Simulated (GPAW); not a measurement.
Here is a GPAW 26.7.0 calculation.

run.py

```python
from ase.filters import FrechetCellFilter
from ase.io import read, write
from ase.optimize import BFGS
from ase.units import GPa
from gpaw import GPAW, PW, setup_paths

setup_paths.insert(0, '.')

atoms = read('Pb.xyz')

calc = GPAW(mode=PW(600),
            xc='BLYP',
            kpts={'size': (9, 9, 9), 'gamma': True},
            occupations={'name': 'fermi-dirac', 'width': 0.05},
            nbands=14,
            convergence={'density': 1e-05, 'forces': 0.0001},
            eigensolver='davidson',
            maxiter=150,
            txt='gpaw.txt')
atoms.calc = calc
opt = BFGS(FrechetCellFilter(atoms, scalar_pressure=5 * GPa), trajectory='relax.traj', logfile='-')
done = opt.run(fmax=0.05, steps=40)
calc.write('gs.gpw')
write('result.traj', atoms)
print('Converged:', done)
print('Cell:', atoms.cell.cellpar().round(4))
print('Volume:', round(atoms.get_volume(), 4))
print(atoms.get_scaled_positions().round(5))
```

The input Pb.xyz:

```xyz
1
Lattice="0.0000000000 2.4750200000 2.4750200000 2.4750200000 0.0000000000 2.4750200000 2.4750200000 2.4750200000 0.0000000000" Properties=species:S:1:pos:R:3 pbc="T T T"
Pb     0.0000000000      0.0000000000      0.0000000000
```

Potentials or basis: PAW data sets generated in the run's folder for this functional, pw.

Run with:

```sh
$ gpaw-setup -f BLYP Pb
$ OMP_NUM_THREADS=1 python run.py
```

Task: Predict the relaxed cell.

Result: a = 3.513 Å, b = 3.513 Å, c = 3.513 Å, α = 60.00°, β = 60.00°, γ = 60.00°.

Task: Estimate the band gap on the k mesh.

Result: None (metal or under the smearing width).

Final structure:
```xyz
1
Lattice="0.0000 2.4843 2.4843 2.4843 0.0000 2.4843 2.4843 2.4843 0.0000" Properties=species:S:1:pos:R:3 pbc="T T T"
Pb    0.0000    0.0000    0.0000
```

Caveat: the real-space grid changes only in steps as the cell moves. Zero-point motion and thermal expansion aren't in these numbers.

The BLYP cell relaxation behind this needed 23 s of wall time on one thread of Arm Neoverse V1. The host was shared, so the time is rough.
